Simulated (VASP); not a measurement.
Ta2C:

```
CELL_PARAMETERS angstrom
3.10590 0.00000 0.00000
-1.55295 2.68979 0.00000
0.00000 0.00000 4.94640
ATOMIC_POSITIONS crystal
Ta 0.66667 0.33333 0.74799
Ta 0.33333 0.66667 0.25201
C 0.00000 0.00000 0.00000
```

```yaml
Program: VASP 6.6.1
Task: single point
Functional: PBE
Potentials_or_basis: VASP PAW PBE potentials, release 64 (Ta_pv, C)
Cutoff: 520 eV
k_mesh: 10 × 10 × 6
Occupations: fermi-dirac, width 0.05 eV
Spin: no spin polarisation
```

On this cell: pressure 4.4 GPa; largest force 0.235 eV/Å; band gap on the k mesh none (metal or under the smearing width).

The same run follows on a disturbed copy (atoms moved at random, drawn with an rms of 0.05 Å):

```
Ta C
1.0
     3.10590    0.00000    0.00000
    -1.55295    2.68979    0.00000
     0.00000    0.00000    4.94640
Ta C
2 1
Direct
  0.67865 0.34142 0.75177
  0.32986 0.66621 0.25917
  0.01100 0.99955 0.00600
```

Q: What does the disturbed cell give?

A: The energy (extrapolated to zero smearing) moves by +3.6 meV/atom; pressure 4.0 GPa; largest force 0.554 eV/Å; band gap on the k mesh none (metal or under the smearing width).

Forces on the atoms (eV/Å):
```
Ta   0.069 -0.226  0.032
Ta   0.434 -0.001  0.023
C   -0.503  0.226 -0.055
```

Stress tensor (GPa, compression positive):
```
4.43 0.02 1.00
0.02 4.33 0.59
1.00 0.59 3.33
```

Of two timed runs behind this (PBE single point; inputs of 3 atoms), the shorter needed 41 s of wall time and the longer 2.4 min, on one MPI rank of Intel Xeon Platinum 8488C (Sapphire Rapids). Launch command: `mpirun -np 1 vasp_std > vasp.out`. The hosts were shared with other jobs.
